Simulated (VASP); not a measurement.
# BaO2 (I4/mmm) in VASP: settings compared

One crystal, BaO2, is run at these levels: r2SCAN, AM05; tasks: band structure.

Everything below comes from runs of VASP 6.6.1. Logs are shortened: lines on timing, memory, paths and dates and some standing lists are left out, and cuts for length are marked.

### Step 1. Starting point

The structure is tetragonal, space group I4/mmm (No. 139). Conventional cell: a = 3.802 Å, b = 3.802 Å, c = 6.779 Å, α = 90.00°, β = 90.00°, γ = 90.00°. Around Ba (site symmetry 4/mmm) lie 10 O at 2.65 to 2.79 Å. O (site symmetry 4mm) is surrounded by 1 O at 1.48 Å.

### Step 2. Band structure, r2SCAN

Contents of INCAR:

```
SYSTEM = BaO2
PREC = Accurate
ENCUT = 520
EDIFF = 1E-6
ISMEAR = -1
SIGMA = 0.05
LREAL = .False.
LASPH = .True.
NELM = 80
ALGO = Normal
ISIF = 2
LWAVE = .False.
LCHARG = .False.
METAGGA = R2SCAN
LMIXTAU = .True.
NBANDS = 18
```

Contents of KPOINTS:

```
regular mesh
0
Gamma
  10 10 10
  0 0 0
```

Contents of POSCAR:

```
BaO2
1.0
   -1.9008000000      1.9008000000      3.3893000000
    1.9008000000     -1.9008000000      3.3893000000
    1.9008000000      1.9008000000     -3.3893000000
Ba O
1 2
Direct
    0.0000000000      0.0000000000      0.0000000000
    0.6093000000      0.6093000000      0.0000000000
    0.3907000000      0.3907000000      0.0000000000
```

Contents of KPOINTS_OPT:

```
path GXYSGZS1NPY1Z,XP
15
line-mode
reciprocal
 0.0000000000  0.0000000000  0.0000000000  G
 0.0000000000  0.0000000000  0.5000000000  X

 0.0000000000  0.0000000000  0.5000000000  X
-0.1572616499  0.1572616499  0.5000000000  Y

-0.1572616499  0.1572616499  0.5000000000  Y
-0.3286308249  0.3286308249  0.3286308249  S

-0.3286308249  0.3286308249  0.3286308249  S
 0.0000000000  0.0000000000  0.0000000000  G

 0.0000000000  0.0000000000  0.0000000000  G
 0.5000000000  0.5000000000 -0.5000000000  Z

 0.5000000000  0.5000000000 -0.5000000000  Z
 0.3286308249  0.6713691751 -0.3286308249  S1

 0.3286308249  0.6713691751 -0.3286308249  S1
 0.0000000000  0.5000000000  0.0000000000  N

 0.0000000000  0.5000000000  0.0000000000  N
 0.2500000000  0.2500000000  0.2500000000  P

 0.2500000000  0.2500000000  0.2500000000  P
 0.5000000000  0.5000000000 -0.1572616499  Y1

 0.5000000000  0.5000000000 -0.1572616499  Y1
 0.5000000000  0.5000000000 -0.5000000000  Z

 0.0000000000  0.0000000000  0.5000000000  X
 0.2500000000  0.2500000000  0.2500000000  P
```

Potentials or basis: VASP PAW PBE potentials, release 64 (Ba_sv, O).

Command:

```console
$ cat potpaw_PBE.64/Ba_sv/POTCAR potpaw_PBE.64/O/POTCAR > POTCAR
$ mpirun -np 1 vasp_std > vasp.out
```

OUTCAR:

```text
SYSTEM = BaO2
   PREC = Accurate
   ENCUT = 520
   EDIFF = 1E-6
   ISMEAR = -1
   LREAL = .False.
   LASPH = .True.
   NELM = 80
   ISIF = 2
   METAGGA = R2SCAN

 ion  position               nearest neighbor table
   1  0.000  0.000  0.000-   2 2.65   3 2.65   2 2.79   2 2.79   2 2.79   3 2.79   3 2.79   3 2.79
                             2 2.79   3 2.79
   2  0.609  0.609  0.000-   3 1.48   1 2.65   1 2.79   1 2.79   1 2.79   1 2.79
   3  0.391  0.391  0.000-   2 1.48   1 2.65   1 2.79   1 2.79   1 2.79   1 2.79

  LATTYP: Found a body centered tetragonal cell.
 ALAT       =     3.8016000000
 C/A-ratio  =     1.7830913300

  Lattice vectors:

 A1 = (  -1.9008000000,   1.9008000000,   3.3893000000)
 A2 = (   1.9008000000,  -1.9008000000,   3.3893000000)
 A3 = (   1.9008000000,   1.9008000000,  -3.3893000000)

Analysis of symmetry for initial positions (statically):
=====================================================================
 Subroutine PRICEL returns:
 Original cell was already a primitive cell.

 Routine SETGRP: Setting up the symmetry group for a
 body centered tetragonal supercell.

 Subroutine GETGRP returns: Found 16 space group operations
 (whereof 16 operations were pure point group operations)
 out of a pool of 16 trial point group operations.

The static configuration has the point symmetry D_4h.

Analysis of symmetry for dynamics (positions and initial velocities):
=====================================================================
 Subroutine PRICEL returns:
 Original cell was already a primitive cell.

 Routine SETGRP: Setting up the symmetry group for a
 body centered tetragonal supercell.

 Subroutine GETGRP returns: Found 16 space group operations
 (whereof 16 operations were pure point group operations)
 out of a pool of 16 trial point group operations.

The dynamic configuration has the point symmetry D_4h.

 Subroutine INISYM returns: Found 16 space group operations
 (whereof 16 operations are pure point group operations),
 and found     1 'primitive' translations

----------------------------------------------------------------------------------------

                                     Primitive cell

  volume of cell :      48.9827

  direct lattice vectors                    reciprocal lattice vectors
    -1.900800000  1.900800000  3.389300000     0.000000000  0.263047138  0.147523087
     1.900800000 -1.900800000  3.389300000     0.263047138  0.000000000  0.147523087
     1.900800000  1.900800000 -3.389300000     0.263047138  0.263047138  0.000000000

  length of vectors
     4.325902885  4.325902885  4.325902885     0.301590547  0.301590547  0.372004830

  position of ions in fractional coordinates (direct lattice)
     0.000000000  0.000000000  0.000000000
     0.609300000  0.609300000  0.000000000
     0.390700000  0.390700000  0.000000000

  ion indices of the primitive-cell ions
   primitive index   ion index
                 1           1
                 2           2
                 3           3

----------------------------------------------------------------------------------------

 KPOINTS: regular mesh

Automatic generation of k-mesh.
 Grid dimensions read from file:
 generate k-points for:   10   10   10

 Generating k-lattice:

  Cartesian coordinates                     Fractional coordinates (reciprocal lattice)
     0.000000000  0.026304714  0.014752309     0.100000000  0.000000000 -0.000000000
     0.026304714  0.000000000  0.014752309     0.000000000  0.100000000 -0.000000000
     0.026304714  0.026304714  0.000000000     0.000000000  0.000000000  0.100000000

  Length of vectors
     0.030159055  0.030159055  0.037200483

  Shift w.r.t. Gamma in fractional coordinates (k-lattice)
     0.000000000  0.000000000  0.000000000

 Subroutine IBZKPT returns following result:
 ===========================================

 Found    102 irreducible k-points:

 Following reciprocal coordinates:
            Coordinates               Weight
  0.000000  0.000000  0.000000      1.000000
  0.100000  0.000000  0.000000      8.000000
  0.200000  0.000000  0.000000      8.000000
  0.300000  0.000000 -0.000000      8.000000
  0.400000 -0.000000  0.000000      8.000000
  0.500000  0.000000  0.000000      4.000000
[... 16 lines left out ...]
  0.300000  0.300000 -0.000000      8.000000
  0.400000  0.300000 -0.000000     16.000000
 [... further k-points ...]
   k-points           NKPTS =    102   k-points in BZ     NKDIM =    102   number of bands    NBANDS=     18
   number of dos      NEDOS =    301   number of ions     NIONS =      3
   total plane-waves  NPLWV =  32768
   dimension x,y,z NGX =    32 NGY =   32 NGZ =   32
   dimension x,y,z NGXF=    64 NGYF=   64 NGZF=   64
   ions per type =               1   2
   NGX,Y,Z   is equivalent  to a cutoff of  12.30, 12.30, 12.30 a.u.
   NGXF,Y,Z  is equivalent  to a cutoff of  24.60, 24.60, 24.60 a.u.
 SYSTEM =  BaO2
[... 29 lines left out ...]
     AMIX_MAG =   1.60;   BMIX_MAG =  1.00
  volume/ion in A,a.u.               =      16.33       110.18
  Fermi-wavevector in a.u.,A,eV,Ry     =   1.253723  2.369192 21.385913  1.571820
  Thomas-Fermi vector in A             =   2.387562
   LORBIT       =      0    0 simple, 1 ext, 2 COOP (PROOUT), +10 PAW based schemes
   METAGGA = R2SCAN    functional components
   LHFCALC =     F    Hartree Fock is set to
   AEXX    =    0.0000 exact exchange contribution
   IVDW    =     0    specifies the selected vdW correction
   LEPSILON=     F    determine dielectric tensor
   LRPA    =     F    only Hartree local field effects (RPA)
 non-spin polarized calculation
  energy-cutoff  :      520.00
  volume of cell :       48.98
 maximum number of plane-waves:      1331
   NGX = 17   NGY = 17   NGZ = 17

 number of electron      21.9999997 magnetization

 Free energy of the ion-electron system (eV)
  ---------------------------------------------------
  ext. energy  EPLUGINS =         0.00000000
  ---------------------------------------------------
  free energy    TOTEN  =       -44.51240760 eV

  energy without entropy =      -44.51240760  energy(sigma->0) =      -44.51240760

 E-fermi :   3.2830     XC(G=0): -10.5769

 val. band max:        2.1877584155   @ k =   0.5000   0.5000   0.5000
 cond. band min:       4.7813148714   @ k =   0.5000   0.5000   0.5000
 fundamental gap:      2.5935564558
 Fermi energy:         3.2829988110

 k-point     1 :       0.0000    0.0000    0.0000
  band No.  band energies     occupation
      1     -24.8198      2.00000
      2     -19.4653      2.00000
      3     -13.0133      2.00000
      4      -9.0671      2.00000
      5      -9.0590      2.00000
      6      -9.0590      2.00000
[... 10 lines left out ...]
     17      10.6819      0.00000
     18      10.6819      0.00000

 k-point     2 :       0.1000    0.0000    0.0000
  band No.  band energies     occupation
      1     -24.7915      2.00000
      2     -19.5047      2.00000
      3     -13.0298      2.00000
      4      -9.1221      2.00000
      5      -9.0887      2.00000
      6      -9.0418      2.00000
[... 10 lines left out ...]
     17      10.5652      0.00000
     18      10.6299      0.00000

 k-point     3 :       0.2000    0.0000    0.0000
  band No.  band energies     occupation
      1     -24.7154      2.00000
      2     -19.6099      2.00000
      3     -13.0733      2.00000
      4      -9.2569      2.00000
      5      -9.1633      2.00000
      6      -8.9953      2.00000
[... 10 lines left out ...]
     17      10.9748      0.00000
     18      11.2121      0.00000

 k-point     4 :       0.3000    0.0000   -0.0000
  band No.  band energies     occupation
      1     -24.6167      2.00000
      2     -19.7449      2.00000
      3     -13.1266      2.00000
      4      -9.4082      2.00000
      5      -9.2498      2.00000
      6      -8.9346      2.00000
[... 375 lines left out ...]
      4      -9.3991      2.00000
      5      -9.0312      2.00000
      6      -9.0013      2.00000
[... 10 lines left out ...]
     17      10.4951      0.00000
     18      11.6380      0.00000

 k-point    23 :       0.3000    0.3000   -0.0000
  band No.  band energies     occupation
      1     -24.4693      2.00000
      2     -19.8135      2.00000
      3     -13.2852      2.00000
      4      -9.9263      2.00000
      5      -9.3636      2.00000
      6      -9.3100      2.00000
[... 10 lines left out ...]
     17      12.5350      0.00000
     18      14.3999      0.00000

 k-point    24 :       0.4000    0.3000   -0.0000
  band No.  band energies     occupation
      1     -24.4327      2.00000
      2     -19.8168      2.00000
      3     -13.3300      2.00000
      4     -10.0485      2.00000
      5      -9.5450      2.00000
      6      -9.1834      2.00000
[... 10 lines left out ...]
     17      12.5986      0.00000
     18      14.7558      0.00000

 [... further k-points ...]

------------------------ aborting loop because EDIFF is reached ----------------------------------------

  FORCE on cell =-STRESS in cart. coord.  units (eV):
  Direction    XX          YY          ZZ          XY          YZ          ZX
  --------------------------------------------------------------------------------------
  -------------------------------------------------------------------------------------
  Total        0.8404452      0.8404452      1.4145004      0.0000000      0.0000000      0.0000000
  in kB       27.4901504     27.4901504     46.2669420      0.0000000      0.0000000      0.0000000
  external PRESSURE =      33.7490809 kB  Pullay stress =       0.0000000 kB

 VOLUME and BASIS-vectors are now :
 -----------------------------------------------------------------------------
  energy-cutoff  :      520.00
  volume of cell :       48.98
      direct lattice vectors                 reciprocal lattice vectors
    -1.900800000  1.900800000  3.389300000     0.000000000  0.263047138  0.147523087
     1.900800000 -1.900800000  3.389300000     0.263047138  0.000000000  0.147523087
     1.900800000  1.900800000 -3.389300000     0.263047138  0.263047138  0.000000000

 POSITION                                       TOTAL-FORCE (eV/Angst)
 -----------------------------------------------------------------------------------
      0.00000      0.00000      0.00000        -0.000000     -0.000000     -0.000000
      0.00000      0.00000      4.13020        -0.000000     -0.000000      0.178379
      0.00000      0.00000      2.64840         0.000000      0.000000     -0.178379
 -----------------------------------------------------------------------------------
    total drift:                                0.000000      0.000000     -0.000000

  FREE ENERGIE OF THE ION-ELECTRON SYSTEM (eV)
  ---------------------------------------------------
  free  energy   TOTEN  =       -44.5124076012 eV

  energy  without entropy=      -44.5124076011  energy(sigma->0) =      -44.51240760
```

Run time: 7.6 min. Hardware: 1 thread of AMD EPYC 9R45 (Zen 5), shared host; peak memory 0.24 GiB.

Results:

* Free energy: -44.5124 eV
* Pressure: 3.4 GPa
* Largest force: 0.178 eV/Å
* Band gap on the k mesh: 2.59 eV, direct
* Band gap along the path: 2.59 eV, direct

Forces in eV/Å, atoms in the order of the input:
```
Ba   0.000  0.000  0.000
O    0.000  0.000  0.178
O    0.000  0.000 -0.178
```

Stress tensor (GPa, compression positive):
```
2.75 0.00 0.00
0.00 2.75 0.00
0.00 0.00 4.63
```

Levels at the corners of the path, in eV from the valence-band top:
```tsv
point	band 8	band 9	band 10	band 11	band 12	band 13	band 14	band 15
Γ	-3.59	-3.59	-1.17	-1.17	3.79	5.40	5.94	8.02
X	-3.30	-3.22	-2.27	-0.24	5.63	6.91	7.31	8.57
X	-3.30	-3.22	-2.27	-0.24	5.63	6.91	7.31	8.57
Y	-4.11	-3.40	-1.54	-0.18	5.48	6.56	7.34	8.14
Y	-4.11	-3.40	-1.54	-0.18	5.48	6.56	7.34	8.14
S	-4.50	-4.41	-0.27	-0.17	5.02	5.20	6.29	8.33
S	-4.50	-4.41	-0.27	-0.17	5.02	5.20	6.29	8.33
Γ	-3.59	-3.59	-1.17	-1.17	3.79	5.40	5.94	8.02
Γ	-3.59	-3.59	-1.17	-1.17	3.79	5.40	5.94	8.02
Z	-3.58	-3.58	0.00	0.00	2.59	5.08	6.69	8.75
Z	-3.58	-3.58	0.00	0.00	2.59	5.08	6.69	8.75
S1	-4.50	-4.41	-0.27	-0.17	5.02	5.20	6.29	8.33
S1	-4.50	-4.41	-0.27	-0.17	5.02	5.20	6.29	8.33
N	-4.82	-4.70	-0.45	-0.33	3.73	5.55	6.59	7.81
N	-4.82	-4.70	-0.45	-0.33	3.73	5.55	6.59	7.81
P	-3.35	-3.35	-1.18	-1.18	4.15	7.10	7.10	7.34
P	-3.35	-3.35	-1.18	-1.18	4.15	7.10	7.10	7.34
Y1	-4.11	-3.40	-1.54	-0.18	5.48	6.56	7.34	8.14
Y1	-4.11	-3.40	-1.54	-0.18	5.48	6.56	7.34	8.14
Z	-3.58	-3.58	0.00	0.00	2.59	5.08	6.69	8.75
X	-3.30	-3.22	-2.27	-0.24	5.63	6.91	7.31	8.57
P	-3.35	-3.35	-1.18	-1.18	4.15	7.10	7.10	7.34
```

Caveat: the PAW data sets were made with another functional, which shifts forces and pressure a little; spin-orbit coupling is left out, which moves the levels of the heavy elements.

### Step 3. Band structure, r2SCAN, spin-orbit coupling, no magnetisation

Contents of INCAR:

```
PREC     = Accurate       # precision mode
ENCUT    = 520            # plane-wave cutoff, eV
EDIFF    = 1E-7           # SCF threshold, eV
ISMEAR   = -1             # smearing method
SIGMA    = 0.05           # smearing width, eV
LREAL    = F              # projectors in reciprocal space
LASPH    = T              # aspherical terms in the spheres
NELM     = 100            # most SCF steps
ALGO     = Normal         # electronic algorithm
ISIF     = 2              # what is computed and relaxed
LWAVE    = F              # write WAVECAR
LCHARG   = F              # write CHGCAR
LNONCOLLINEAR= T              # non-collinear magnetism
MAGMOM   = 0 0 0 0 0 0 0 0 0 # initial moments
LORBIT   = 11             # projections on sites
LSORBIT  = T              # spin-orbit coupling
GGA_COMPAT= F            
METAGGA  = R2SCAN         # meta-GGA
LMIXTAU  = T
```

Contents of KPOINTS:

```
Automatic mesh
0
Gamma
  5 5 5
```

POSCAR is that of step 2.

KPOINTS_OPT, as its differences from that of step 2:

```diff
@@ -1,3 +1,3 @@
 path GXYSGZS1NPY1Z,XP
-15
+10
 line-mode
```

Potentials or basis: VASP PAW PBE potentials, release 64 (Ba_sv, O).

Command:

```console
$ cat potpaw_PBE.64/Ba_sv/POTCAR potpaw_PBE.64/O/POTCAR > POTCAR
$ mpirun -np 1 vasp_ncl > vasp.out
```

Wall time 17 min (1 thread of AMD EPYC 9R45 (Zen 5), shared host); peak memory 0.34 GiB.

Results (log left out):

| Property | Result |
| --- | --- |
| Free energy | -44.6941 eV |
| Pressure | 3.3 GPa |
| Largest force | 0.182 eV/Å |
| Valence electrons inside the program's atomic spheres | Ba 7.94; O 4.96 |

Forces on the atoms (eV/Å):
```
Ba   0.000  0.000  0.000
O    0.000  0.000  0.182
O    0.000  0.000 -0.182
```

Stress tensor (GPa, compression positive):
```
2.71 0.00 0.00
0.00 2.71 0.00
0.00 0.00 4.59
```

Caveat: the k mesh is coarse (spacing up to 0.47 Å⁻¹), so the values aren't converged; the PAW data sets were made with another functional, which shifts forces and pressure a little.

### Step 4. Band structure, AM05

Contents of INCAR:

```
PREC     = Accurate       # precision mode
ENCUT    = 520            # plane-wave cutoff, eV
EDIFF    = 1E-6           # SCF threshold, eV
ISMEAR   = -1             # smearing method
SIGMA    = 0.05           # smearing width, eV
LREAL    = F              # projectors in reciprocal space
LASPH    = T              # aspherical terms in the spheres
NELM     = 80             # most SCF steps
ALGO     = Fast           # electronic algorithm
ISIF     = 2              # what is computed and relaxed
LWAVE    = F              # write WAVECAR
LCHARG   = F              # write CHGCAR
GGA      = AM             # functional
```

Contents of KPOINTS:

```
Automatic mesh
0
Gamma
  10 10 10
```

POSCAR is that of step 3.

KPOINTS_OPT, as its differences from that of step 3:

```diff
@@ -1,3 +1,3 @@
 path GXYSGZS1NPY1Z,XP
-10
+20
 line-mode
```

Command:

```console
$ cat potpaw_PBE.64/Ba_sv/POTCAR potpaw_PBE.64/O/POTCAR > POTCAR
$ mpirun -np 1 vasp_std > vasp.out
```

Run time: 3.4 min. Hardware: 1 thread of AMD EPYC 7R13 (Zen 3), shared host; peak memory 0.24 GiB.

It converged, with:

```yaml
Free_energy: -17.6684 eV
Pressure: 1.5 GPa
Largest_force: 0.176 eV/Å
Band_gap_on_the_k_mesh: 2.09 eV, direct
Band_gap_along_the_path: 2.09 eV, direct
```

Forces on the atoms (eV/Å):
```
Ba   0.000  0.000  0.000
O    0.000  0.000 -0.176
O    0.000  0.000  0.176
```

Levels at the corners of the path, in eV from the valence-band top:
```
point  band 8  band 9  band 10  band 11  band 12  band 13  band 14  band 15
    Γ   -3.52   -3.52    -1.20    -1.20     3.25     4.60     5.10     7.20
    X   -3.24   -3.16    -2.33    -0.25     4.82     6.35     6.52     7.93
    X   -3.24   -3.16    -2.33    -0.25     4.82     6.35     6.52     7.93
    Y   -4.07   -3.33    -1.58    -0.19     4.70     5.97     6.74     7.35
    Y   -4.07   -3.33    -1.58    -0.19     4.70     5.97     6.74     7.35
    S   -4.47   -4.36    -0.28    -0.17     4.48     4.48     5.62     7.66
    S   -4.47   -4.36    -0.28    -0.17     4.48     4.48     5.62     7.66
    Γ   -3.52   -3.52    -1.20    -1.20     3.25     4.60     5.10     7.20
    Γ   -3.52   -3.52    -1.20    -1.20     3.25     4.60     5.10     7.20
    Z   -3.51   -3.51     0.00     0.00     2.09     4.33     5.88     7.92
    Z   -3.51   -3.51     0.00     0.00     2.09     4.33     5.88     7.92
   S1   -4.47   -4.36    -0.28    -0.17     4.48     4.48     5.62     7.66
   S1   -4.47   -4.36    -0.28    -0.17     4.48     4.48     5.62     7.66
    N   -4.80   -4.66    -0.46    -0.33     3.06     4.94     5.97     7.15
    N   -4.80   -4.66    -0.46    -0.33     3.06     4.94     5.97     7.15
    P   -3.29   -3.29    -1.21    -1.21     3.43     6.50     6.50     6.54
    P   -3.29   -3.29    -1.21    -1.21     3.43     6.50     6.50     6.54
   Y1   -4.07   -3.33    -1.58    -0.19     4.70     5.97     6.74     7.35
   Y1   -4.07   -3.33    -1.58    -0.19     4.70     5.97     6.74     7.35
    Z   -3.51   -3.51     0.00     0.00     2.09     4.33     5.88     7.92
    X   -3.24   -3.16    -2.33    -0.25     4.82     6.35     6.52     7.93
    P   -3.29   -3.29    -1.21    -1.21     3.43     6.50     6.50     6.54
```

Caveat: the PAW data sets were made with another functional, which shifts forces and pressure a little; spin-orbit coupling is left out, which moves the levels of the heavy elements.

### Step 5. The reference run

An earlier run on the cell as given: functional PBE; potentials or basis VASP PAW PBE potentials, release 64 (Ba_sv, O); cutoff 520 eV; k mesh 10 × 10 × 10; occupations fermi-dirac, width 0.05 eV; no spin polarisation.

- Pressure: 5.1 GPa
- Largest force: 0.285 eV/Å
- Band gap on the k mesh: 2.16 eV, direct

### Step 6. Summary

```tsv
task	level	spin	k mesh	mesh quality	gap on the mesh (eV)	pressure (GPa)	largest force (eV/Å)
band structure	r2SCAN	off	10 × 10 × 10	not flagged	2.59	3.4	0.18
band structure	r2SCAN	SOC, no magnetisation	5 × 5 × 5	coarse	-	3.3	0.18
band structure	AM05	off	10 × 10 × 10	not flagged	2.09	1.5	0.18
single point	PBE	off	10 × 10 × 10	not flagged	2.16	5.1	0.29
```

Alike in all rows: potentials or basis VASP PAW PBE potentials, release 64 (Ba_sv, O); cell as given; cutoff (eV) 520; smearing fermi-dirac 0.05 eV.

Caveats: some runs use coarse meshes; the PAW data sets were made with another functional, which shifts forces and pressure a little (some runs); spin-orbit coupling is left out, which moves the levels of the heavy elements (some runs).

Absolute energies hang on the potentials; compare differences alone.
